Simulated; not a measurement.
EuZn2Sb2:

```xyz
5
Lattice="4.5109 0.0000 0.0000 -2.2554 3.9065 0.0000 0.0000 0.0000 7.5225" Properties=species:S:1:pos:R:3 pbc="T T T"
Eu    0.0000    0.0000    0.0000
Sb    0.0000    2.6043    2.0117
Sb    2.2554    1.3022    5.5108
Zn    0.0000    2.6043    4.8031
Zn    2.2554    1.3022    2.7194
```

The cell is a database's computed one.

Base run:

```yaml
Program: an electronic-structure code
Functional: PBEsol
Potentials_or_basis: built-in PAW
Cutoff: "420 eV (not typed: the program's choice for these potentials)"
k_mesh: 7 × 7 × 4
Occupations: fermi-dirac, width 0.05 eV
Spin: collinear spin, random start
Starting_moments: "[8.03, 0.0, 0.0, 0.0, 0.0] μB"
```

Its results: band gap on the k mesh none (metal or under the smearing width); pressure -2.1 GPa; largest force 0.087 eV/Å.

**Question.** After a change of settings the same cell gave: band gap on the k mesh none (metal or under the smearing width); pressure -3.4 GPa; largest force 0.251 eV/Å. Which change was it?
A. spin from collinear spin, random start to collinear spin, ferromagnetic start; moments at the start from [8.03, 0.0, 0.0, 0.0, 0.0] to [7.0, 0.0, 0.0, 0.0, 0.0]
B. spin from collinear spin, random start to collinear spin, ferromagnetic start; moments at the start from [8.03, 0.0, 0.0, 0.0, 0.0] to [8.5, 0.0, 0.0, 0.0, 0.0]
C. spin from collinear spin, random start to no spin polarisation

**Answer.** C.

Caveats: without U or exact exchange the f levels are misplaced, which can close gaps and shift moments and volumes; the PAW data sets come from PBE, with cores solved anew for the run's functional, which leaves a small shift of forces and pressure; spin-orbit coupling is left out, which moves the levels of the heavy elements (some runs); a cell with one magnetic atom can't hold antiferromagnetic order, which such compounds often take (some runs).

Cost: 4 timed runs behind this (PBEsol single point; inputs of 5 atoms) needed 15 to 34 s of wall time each, on one thread of Intel Xeon at 2.3 GHz. Launch command: `dft run input.yaml --threads 1 --pin off --max-ram 3584MiB --backend cpu --events-out ev --progress --plain --runs-dir out`. The hosts were shared, so the times are rough. The program was a development build.
